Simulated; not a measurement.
# SnSb: computed DOS

```cif
data_structure
_symmetry_space_group_name_H-M 'R-3m:H'
_symmetry_Int_Tables_number 166
_cell_length_a 4.3068
_cell_length_b 4.3068
_cell_length_c 10.7212
_cell_angle_alpha 90.000
_cell_angle_beta 90.000
_cell_angle_gamma 120.000
_cell_volume 172.22
loop_
_atom_site_label
_atom_site_type_symbol
_atom_site_symmetry_multiplicity
_atom_site_Wyckoff_symbol
_atom_site_fract_x
_atom_site_fract_y
_atom_site_fract_z
_atom_site_occupancy
Sn1 Sn 3 a 0.00000 0.00000 0.00000 1
Sb1 Sb 3 b 0.33333 0.66667 0.16667 1
```

The runs use the primitive cell with vectors (2.153, 1.243, 3.574), (-2.153, 1.243, 3.574), (0.000, -2.487, 3.574) Å, to which the k mesh refers.

The cell is COD entry 9013158, as deposited and not checked against the literature; nothing was relaxed. It is an old determination, and later ones may differ.

Spin–orbit coupling is left out, though it moves levels of the heavy atoms by tenths of an eV or more.

Theory: DFT, LDA, all-electron LAPW, scalar-relativistic.

Sampling and basis: a Γ-centred 12×12×12 k mesh, Fermi–Dirac smearing of 0.05 eV, basis error target 0.5 meV/atom, no spin polarisation.

States per eV and cell, averaged over 0.6 eV, from -9.4 to 1.2 eV, with energies (bin centres) from the Fermi level; empty bins are left out. 

```
E (eV)  total
  -9.2   1.24
  -8.0   0.19
  -7.4   1.04
  -6.8   0.83
  -6.2   0.59
  -5.6   0.33
  -5.0   0.29
  -4.4   0.57
  -3.8   0.74
  -3.2   1.04
  -2.6   1.35
  -2.0   1.32
  -1.4   1.30
  -0.8   1.29
  -0.2   1.01
   0.4   1.11
   1.0   0.39
```

Run time: the run behind this (2 atoms in its input) took 72 s of wall time on one thread of Arm Neoverse V1, with a peak memory of 0.8 GiB. The command was `dft run input.yaml --threads 1 --pin off --max-ram 3072MiB --backend cpu --events-out ev --progress --plain --runs-dir out`. The host was shared with other jobs. The program was a development build.
